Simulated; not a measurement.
## Band structure of GdAl

```xyz
2
Lattice="3.6280 0.0000 0.0000 0.0000 3.6280 0.0000 0.0000 0.0000 3.6280" Properties=species:S:1:pos:R:3 pbc="T T T"
Gd    0.0000    0.0000    0.0000
Al    1.8140    1.8140    1.8140
```

Atom numbers follow the list: Gd1, Al2.

Structure from Materials Project entry mp-12753 (possibly hypothetical), not relaxed further.

Where the f shell is localised, expect the real compound to differ from this run without U.

Other magnetic orders may lie lower; this is the state that the run reached.

Spin–orbit coupling is left out, though it moves levels of the heavy atoms by tenths of an eV or more.

Level of theory: DFT, r2SCAN, all-electron LAPW, scalar-relativistic.

Numerical set-up: a Γ-centred 10×10×10 k mesh, Fermi–Dirac smearing of 0.08 eV, basis error target 0.25 meV/atom, spin-polarised from start moments Gd1 7 μB, ending with a cell moment of 7.21 μB.

Points in fractions of the reciprocal vectors of this cell: Γ (0, 0, 0), X (0, 0.5, 0), M (0.5, 0.5, 0), R (0.5, 0.5, 0.5). The path joins them by straight lines in the order Γ–X–M–Γ–R–X–R–M; legs that retrace an earlier one aren't tabulated. Energies are in eV from the Fermi level.

(1) Metal or insulator at this level of theory?

(2) Tabulate bands 12 to 19 of the spin-down channel, counted from the lowest band of the run, along the path.

Results:

(1) No gap opens: metallic or semimetallic.

(2) 
```json
{"k (1/Å)": "0.00", "point": "Γ", "band 12": "-20.91", "band 13": "-20.91", "band 14": "-7.93", "band 15": "-0.24", "band 16": "-0.24", "band 17": "1.39", "band 18": "1.39", "band 19": "1.39"}
{"k (1/Å)": "0.22", "point": "", "band 12": "-20.90", "band 13": "-20.90", "band 14": "-7.69", "band 15": "-0.47", "band 16": "-0.11", "band 17": "1.36", "band 18": "1.38", "band 19": "1.38"}
{"k (1/Å)": "0.43", "point": "", "band 12": "-20.88", "band 13": "-20.88", "band 14": "-6.99", "band 15": "-1.46", "band 16": "0.25", "band 17": "1.34", "band 18": "1.34", "band 19": "1.45"}
{"k (1/Å)": "0.65", "point": "", "band 12": "-20.87", "band 13": "-20.87", "band 14": "-5.97", "band 15": "-2.91", "band 16": "0.75", "band 17": "1.22", "band 18": "1.22", "band 19": "1.46"}
{"k (1/Å)": "0.87", "point": "X", "band 12": "-20.86", "band 13": "-20.86", "band 14": "-5.08", "band 15": "-3.98", "band 16": "1.13", "band 17": "1.13", "band 18": "1.14", "band 19": "1.27"}
{"k (1/Å)": "1.08", "point": "", "band 12": "-20.93", "band 13": "-20.85", "band 14": "-5.09", "band 15": "-3.70", "band 16": "0.38", "band 17": "1.21", "band 18": "1.26", "band 19": "1.57"}
{"k (1/Å)": "1.30", "point": "", "band 12": "-21.10", "band 13": "-20.83", "band 14": "-5.13", "band 15": "-2.94", "band 16": "-0.43", "band 17": "1.31", "band 18": "1.35", "band 19": "1.55"}
{"k (1/Å)": "1.52", "point": "", "band 12": "-21.26", "band 13": "-20.82", "band 14": "-5.20", "band 15": "-1.89", "band 16": "-0.92", "band 17": "0.72", "band 18": "1.42", "band 19": "1.60"}
{"k (1/Å)": "1.73", "point": "M", "band 12": "-21.32", "band 13": "-20.81", "band 14": "-5.24", "band 15": "-1.07", "band 16": "-1.07", "band 17": "-0.01", "band 18": "1.43", "band 19": "1.61"}
{"k (1/Å)": "2.04", "point": "", "band 12": "-21.26", "band 13": "-20.82", "band 14": "-5.30", "band 15": "-2.00", "band 16": "-0.97", "band 17": "1.05", "band 18": "1.41", "band 19": "1.59"}
{"k (1/Å)": "2.34", "point": "", "band 12": "-21.12", "band 13": "-20.86", "band 14": "-6.26", "band 15": "-1.47", "band 16": "-0.70", "band 17": "1.36", "band 18": "1.37", "band 19": "1.52"}
{"k (1/Å)": "2.65", "point": "", "band 12": "-20.97", "band 13": "-20.89", "band 14": "-7.45", "band 15": "-0.40", "band 16": "-0.29", "band 17": "1.18", "band 18": "1.37", "band 19": "1.46"}
{"k (1/Å)": "2.96", "point": "Γ", "band 12": "-20.91", "band 13": "-20.91", "band 14": "-7.93", "band 15": "-0.24", "band 16": "-0.24", "band 17": "1.39", "band 18": "1.39", "band 19": "1.39"}
{"k (1/Å)": "3.33", "point": "", "band 12": "-20.96", "band 13": "-20.96", "band 14": "-7.23", "band 15": "-0.34", "band 16": "-0.34", "band 17": "0.83", "band 18": "1.44", "band 19": "1.44"}
{"k (1/Å)": "3.71", "point": "", "band 12": "-21.09", "band 13": "-21.09", "band 14": "-5.67", "band 15": "-1.11", "band 16": "-1.11", "band 17": "0.07", "band 18": "1.55", "band 19": "1.55"}
{"k (1/Å)": "4.08", "point": "", "band 12": "-21.20", "band 13": "-21.20", "band 14": "-4.29", "band 15": "-2.31", "band 16": "-2.31", "band 17": "0.08", "band 18": "1.56", "band 19": "1.63"}
{"k (1/Å)": "4.46", "point": "R", "band 12": "-21.24", "band 13": "-21.24", "band 14": "-2.81", "band 15": "-2.81", "band 16": "-2.81", "band 17": "-2.03", "band 18": "1.65", "band 19": "1.65"}
{"k (1/Å)": "4.76", "point": "", "band 12": "-21.20", "band 13": "-21.19", "band 14": "-4.02", "band 15": "-2.49", "band 16": "-2.47", "band 17": "-0.27", "band 18": "1.60", "band 19": "1.64"}
{"k (1/Å)": "5.07", "point": "", "band 12": "-21.07", "band 13": "-21.05", "band 14": "-4.83", "band 15": "-2.40", "band 16": "-1.55", "band 17": "1.16", "band 18": "1.35", "band 19": "1.60"}
{"k (1/Å)": "5.37", "point": "", "band 12": "-20.93", "band 13": "-20.92", "band 14": "-5.07", "band 15": "-3.44", "band 16": "-0.13", "band 17": "1.34", "band 18": "1.38", "band 19": "1.54"}
{"k (1/Å)": "5.68", "point": "X", "band 12": "-20.86", "band 13": "-20.86", "band 14": "-5.08", "band 15": "-3.98", "band 16": "1.13", "band 17": "1.13", "band 18": "1.14", "band 19": "1.27"}
{"k (1/Å)": "6.91", "point": "R", "band 12": "-21.24", "band 13": "-21.24", "band 14": "-2.81", "band 15": "-2.81", "band 16": "-2.81", "band 17": "-2.03", "band 18": "1.65", "band 19": "1.65"}
{"k (1/Å)": "7.12", "point": "", "band 12": "-21.26", "band 13": "-21.18", "band 14": "-3.68", "band 15": "-2.61", "band 16": "-2.61", "band 17": "-0.90", "band 18": "1.63", "band 19": "1.64"}
{"k (1/Å)": "7.34", "point": "", "band 12": "-21.28", "band 13": "-21.03", "band 14": "-4.53", "band 15": "-2.08", "band 16": "-2.08", "band 17": "0.54", "band 18": "1.38", "band 19": "1.63"}
{"k (1/Å)": "7.56", "point": "", "band 12": "-21.31", "band 13": "-20.88", "band 14": "-5.06", "band 15": "-1.42", "band 16": "-1.42", "band 17": "0.42", "band 18": "1.29", "band 19": "1.62"}
{"k (1/Å)": "7.77", "point": "M", "band 12": "-21.32", "band 13": "-20.81", "band 14": "-5.24", "band 15": "-1.07", "band 16": "-1.07", "band 17": "-0.01", "band 18": "1.43", "band 19": "1.61"}
```

The run behind this (2 atoms in its input) took 79 s (wall time) on one thread (processor not recorded). The program was a development build.
